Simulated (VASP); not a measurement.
Crystal: NbRu3.

```
CELL_PARAMETERS angstrom
3.88511 0.00000 0.00000
0.00000 3.88511 0.00000
0.00000 0.00000 3.88511
ATOMIC_POSITIONS crystal
Ru 0.50000 0.00000 0.50000
Ru 0.50000 0.50000 0.00000
Ru 0.00000 0.50000 0.50000
Nb 0.00000 0.00000 0.00000
```

The cell comes from a database or a generator and needn't be the stable form of this composition.

| Property | Result |
| --- | --- |
| Program | VASP 6.6.1 |
| Task | single point |
| Functional | PBEsol |
| Potentials or basis | VASP PAW PBE potentials, release 64 (Ru_pv, Nb_sv) |
| Cutoff | 520 eV |
| k mesh | 7 × 7 × 7 |
| Occupations | fermi-dirac, width 0.05 eV |
| Spin | no spin polarisation |

On this cell: pressure -7.5 GPa; largest force zero by symmetry; band gap on the k mesh none (metal or under the smearing width).

The same run follows on a disturbed copy (atoms moved at random, drawn with an rms of 0.05 Å):

```
Ru Nb
1.0
     3.88511    0.00000    0.00000
     0.00000    3.88511    0.00000
     0.00000    0.00000    3.88511
Ru Nb
3 1
Direct
  0.49800 0.99924 0.49832
  0.50526 0.50750 0.98944
  0.99409 0.49749 0.48951
  0.00130 0.97752 0.99696
```

Question: What changes?

Answer: The energy (extrapolated to zero smearing) moves by +12.7 meV/atom; pressure -6.8 GPa; largest force 0.738 eV/Å; band gap on the k mesh none (metal or under the smearing width).

Forces in eV/Å, atoms in the order of the input:
```
Ru   0.027  0.114 -0.192
Ru  -0.257 -0.618  0.122
Ru   0.210 -0.228  0.158
Nb   0.020  0.733 -0.088
```

Stress tensor (GPa, compression positive):
```
-6.75  0.21 -0.02
 0.21 -6.75 -0.33
-0.02 -0.33 -6.76
```

Caveats: the PAW data sets were made with another functional, which shifts forces and pressure a little.

Timing: of two timed runs behind this (PBEsol single point; inputs of 4 atoms), the shorter took 57 s of wall time and the longer 7.5 min, on one MPI rank of Intel Xeon Platinum 8488C (Sapphire Rapids). Launch command: `mpirun -np 1 vasp_std > vasp.out`. The hosts were shared with other jobs, which can slow a run.
